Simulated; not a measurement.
# Property card for TlCo₂Se₂

All numbers below come from DFT PBEsol, scalar-relativistic, plane waves, PAW.

Settings: cutoff 420 eV, Γ-centred mesh 14×14×14 on the computed 5-atom cell, Gaussian smearing of 0.10 eV; collinear spin from starting moments 0 0.81 0.81 0 0 μB.

The structure is relaxed at this level of theory with its symmetry kept. Whether it is the stable form of this composition wasn't checked.

```cif
data_structure
_symmetry_space_group_name_H-M 'P 1'
_symmetry_Int_Tables_number 1
_cell_length_a 7.1412
_cell_length_b 7.1412
_cell_length_c 7.1412
_cell_angle_alpha 149.385
_cell_angle_beta 149.385
_cell_angle_gamma 43.845
_cell_volume 94.19
loop_
_atom_site_label
_atom_site_type_symbol
_atom_site_fract_x
_atom_site_fract_y
_atom_site_fract_z
_atom_site_occupancy
Tl1 Tl 0.00000 0.00000 0.00000 1
Co1 Co 0.75000 0.25000 0.50000 1
Co2 Co 0.25000 0.75000 0.50000 1
Se1 Se 0.34975 0.34975 0.00000 1
Se2 Se 0.65025 0.65025 0.00000 1
```

**Question.** Formation energy from the elements' standard states (uncorrected)?

**Answer.** -0.225 eV/atom.

**Question.** Density of states at the Fermi level?

**Answer.** 3.40 states/eV per cell.

**Question.** Löwdin character within 0.5 eV of the Fermi level?

**Answer.** Co 3d 64 %, Se 4p 22 %, Tl 6p 7 %.

**Question.** Bader charges (e)?

**Answer.** Tl (1 in the cell) 0.46, Co (2 in the cell) 0.28, Se (2 in the cell) -0.51.

**Question.** Total moment?

**Answer.** 1.66 μB per cell.

**Question.** Site moments (μB; atoms counted from 1 over the whole cell)?

**Answer.** Co (atom 2) 0.73, Co (atom 3) 0.73.

Spin-orbit coupling is left out, which matters for the bands of heavy elements. Moments started parallel, and an antiferromagnetic order may lie lower.

Only this magnetic start was tried.

Cost: 1 run of about 8.2 core-minutes, on Arm Neoverse V1 (shared hosts).